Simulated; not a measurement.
# GaP (P6_3mc): single point with PBE

Aim: the single point of GaP with PBE.

All numbers are computed with an electronic-structure code; they aren't measurements. Logs are shortened: lines on timing, memory, paths and dates and some standing lists are left out, and cuts for length are marked.

**1. Starting point**

Symmetry: P6_3mc, No. 186, hexagonal system. The conventional cell has a = 3.842 Å, b = 3.842 Å, c = 6.333 Å, α = 90.00°, β = 90.00°, γ = 120.00°. Ga (site symmetry 3m) has 4 P at 2.36 to 2.37 Å as nearest neighbours. P (site symmetry 3m) has 4 Ga at 2.36 to 2.37 Å as nearest neighbours.

Measurements of this composition are mostly on another form, of space group No. 216.

**2. Single point, PBE**

The input, input.yaml:

```yaml
crystal:
  lattice:
    - [3.8417188846, 0.0, 0.0]
    - [-1.9208594423, 3.3270261483, 0.0]
    - [0.0, 0.0, 6.33293273]
  atoms:
    - { symbol: Ga, position: [0.3333333333, 0.6666666667, 5.449e-05] }
    - { symbol: Ga, position: [0.6666666667, 0.3333333333, 0.50005449] }
    - { symbol: P, position: [0.3333333333, 0.6666666667, 0.37394551] }
    - { symbol: P, position: [0.6666666667, 0.3333333333, 0.87394551] }
hamiltonian:
  xc: pbe
  pseudopotentials: { kind: paw }
kpoints:
  mp_grid: { grid: [8, 8, 4] }
scf:
  occupations: { method: fermi_dirac, width: 0.05 }
basis:
  ecutwfc: "500 eV"
output:
  forces: true
  stress: true
  eigenvalues: true
```

Potentials or basis: built-in PAW.

Command:

```
dft run input.yaml --threads 2 --pin off --max-ram 5120MiB --backend cpu --events-out ev --progress --plain --runs-dir out
```

The log of the run:

```text
Warning: RAYON_NUM_THREADS=2 ignored (pool sized by the plan → 2); use --threads N
Engine: dft, aarch64-unknown-linux-gnu
Pseudopotentials: kind: paw
Pseudopotential: Ga, paw, valence charge 13, recommended cutoff 420 eV (normal), Ga.paw
Pseudopotential: P, paw, valence charge 5, recommended cutoff 420 eV (normal), P.paw
Functional definition: PBE
  parameter kappa = 0.804
  parameter beta = 0.06672455060314922
  exchange = pbe_x(kappa = kappa, mu = beta*pi^2/3)
  correlation = pbe_c(beta = beta)
Crystal: 4 atoms, lattice volume = 80.944 Å³
Basis set: ecut = 500 eV, 2033 PW (Γ), exchange–correlation on 60×60×96 points (8 copies of the dense FFT grid, shifted against one another)
Bands: 22, of which v1, the nominal top of the filled ones, is band 18 counted from 1 (17 counted from 0)
Symmetry: 12 space group operations
Space group: P63mc (ITA 186), of the structure as read, at distance tolerance 4.3e-5 Å
k-points: 30 of 256 (time reversal used)
Non-local potential: Ga, projectors of the file, l = 0: 2, l = 1: 2, l = 2: 3, l = 3: 1
Non-local potential: P, projectors of the file, l = 0: 2, l = 1: 2, l = 2: 2
PAW form: soft (Blöchl's): semilocal exchange-correlation on the pseudo side does not see the compensation charge
PAW one-centre angular grid: Ga, 590 points (default); XC on 64 Gauss nodes
PAW one-centre angular grid: P, 110 points (default); XC on 64 Gauss nodes
Initial density: superposition of atomic densities (neutral atoms: chi_scale 0, normalization atom), corrected by the library's trained network
Initial wavefunctions: pseudopotential atomic-orbital guess
Functional: x = pbe(κ = 0.804, μ = 0.2195149727645171), c = pbe(β = 0.06672455060314922)
SCF iter   1: F=—  HF=-9079.067961 eV  |F-HF|=—  |Δ(HF+E_count)|=         —  Δρ=1.52e-3  dr2=2.54e-3  ethr=1.77e-3  ⟨swp⟩=6.1  Hψ=3333  notcnv=0
preconditioner: auto → Resta (q_TF=auto, 2.384 Å⁻¹)  ε∞=4.2  [insulator: Δε(μ)=1.359 eV  Ē_g=13.917 eV  σ=0.050 eV  W_gap=1.00  n_scr=22 (ndim 8)  ℏωp=24.8 eV  f_vac=0.022  D(μ)=0.00/eV (n_scr^D=0)  ε∞_Penn≈4.2]
SCF iter   2: F=—  HF=-9079.064725 eV  |F-HF|=—  |Δ(HF+E_count)|=   3.24e-3  Δρ=7.59e-4  dr2=4.33e-4  ethr=7.05e-6  ⟨swp⟩=2.6  Hψ=1515  notcnv=0
SCF iter   3: F=—  HF=-9079.064620 eV  |F-HF|=—  |Δ(HF+E_count)|=   1.06e-4  Δρ=3.39e-4  dr2=1.26e-4  ethr=1.20e-6  ⟨swp⟩=2.4  Hψ=1149  notcnv=0
SCF iter   4: F=—  HF=-9079.064660 eV  |F-HF|=—  |Δ(HF+E_count)|=   3.99e-5  Δρ=1.57e-4  dr2=1.99e-5  ethr=3.51e-7  ⟨swp⟩=2.0  Hψ=867  notcnv=0
SCF iter   5: F=—  HF=-9079.064681 eV  |F-HF|=—  |Δ(HF+E_count)|=   2.08e-5  Δρ=5.70e-5  dr2=2.34e-6  ethr=5.54e-8  ⟨swp⟩=2.0  Hψ=1212  notcnv=0
SCF iter   6: F=—  HF=-9079.064681 eV  |F-HF|=—  |Δ(HF+E_count)|=   6.76e-7  Δρ=1.81e-5  dr2=1.80e-7  ethr=6.49e-9  ⟨swp⟩=2.0  Hψ=1202  notcnv=0
SCF iter   7: F=-9079.064681 eV  HF=-9079.064681 eV  |F-HF|=1.38e-9  |Δ(HF+E_count)|=   1.90e-8  Δρ=2.86e-6  dr2=4.40e-9  ethr=2.78e-10  ⟨swp⟩=6.5  Hψ=3203  notcnv=0
SCF 1 converged in 7 iterations: F = -9079.064681 eV  dr2 = 4.40e-9
SCF converged after 7 iterations
Free energy (F): -9079.064681 eV
Harris-Foulkes:  -9079.064681 eV  (|F-HF|=1.38e-9)
Internal energy: -9079.064681 eV  (E = F + TS)
E sigma→0 (E₀):  -9079.064681 eV
Entropy (-TS):   -0.000000 eV (-0.000 meV/atom)
Fermi energy:    7.881391 eV
--- Per-component energies (eV) ---
  E_band       = -116.541985
  E_kinetic    = 372.551905
  E_local      = -4406.029162  (includes V_loc(G=0)·N_el)
  E_nonlocal   = 918.329029
  E_hartree    = 2037.862831
  E_xc         = -261.528781
  E_vxc        = -238.026525  (∫ρ·V_xc dr)
  E_paw        = -5117.314060  (= ΣΔE_a)
  E_vpaw       = -839.097885  (= ΣTr[D̂ρ^β])
  E_aug_tail   = -0.000085  (compensation charges beyond the density's cutoff)
  E_ewald      = -2622.936358
  E_smearing   = -0.000000  (= −TS)
  E_closure    = 0.000000  (closes the sum)
  Σ components = -9079.064681   (vs F -9079.064681, Δ=0.00e0)
--- Forces (eV/Å), atoms counted from 1 ---
  atom   1  Ga     0.00000000    -0.00000000     0.00306823
  atom   2  Ga     0.00000000     0.00000000     0.00306823
  atom   3  P     -0.00000000    -0.00000000    -0.00306827
  atom   4  P      0.00000000     0.00000000    -0.00306827
  max |Σ_I F_I| component: 8.23e-8 eV/Å
--- Stress (GPa, compression-positive) ---
        2.508801       0.000000       0.000000
        0.000000       2.508801       0.000000
        0.000000       0.000000       2.470019
  P = ⅓ Tr σ = 2.4959 GPa (24.959 kbar)
--- Band table (eV; the first three rows and the last of 30) ---
  k-point 0: bands = ["-7.5340", "-7.4509", "-7.4463", "-7.4463", "-7.4318", "-7.4318", "-7.3611", "-7.3611", "-7.3409", "-7.3409", "-5.4174", "-3.3641", "0.4362", "5.9442", "5.9442", "7.0040", "7.1865", "7.1865", "8.5547", "9.0299", "10.8355", "10.8355"]
  k-point 1: bands = ["-7.5226", "-7.4641", "-7.4447", "-7.4447", "-7.4344", "-7.4344", "-7.3577", "-7.3577", "-7.3434", "-7.3434", "-5.2170", "-3.8517", "1.2937", "5.3857", "6.0909", "6.0909", "6.9560", "6.9560", "8.7562", "9.8935", "11.0468", "11.0468"]
  k-point 2: bands = ["-7.4942", "-7.4942", "-7.4401", "-7.4401", "-7.4401", "-7.4401", "-7.3501", "-7.3501", "-7.3501", "-7.3501", "-4.6477", "-4.6477", "3.1660", "3.1660", "6.4842", "6.4842", "6.4842", "6.4842", "9.3287", "9.3287", "11.6004", "11.6004"]
  k-point 29: bands = ["-7.5456", "-7.5456", "-7.4117", "-7.4117", "-7.4084", "-7.4084", "-7.3581", "-7.3581", "-7.3491", "-7.3491", "-2.6905", "-2.6905", "0.5152", "0.5152", "3.4100", "3.4100", "5.4017", "5.4017", "9.6366", "9.6366", "12.0642", "12.0642"]
```

Wall time 3.4 s (2 threads of Arm Neoverse V2, shared host); peak memory 0.32 GiB.

What came out:

```yaml
Free_energy: -9079.0647 eV
Pressure: 2.5 GPa
Largest_force: 0.003 eV/Å
Band_gap_on_the_k_mesh: 1.37 eV, direct
```

Forces in eV/Å, atoms in the order of the input:
```
Ga   0.000  0.000  0.003
Ga   0.000  0.000  0.003
P    0.000  0.000 -0.003
P    0.000  0.000 -0.003
```
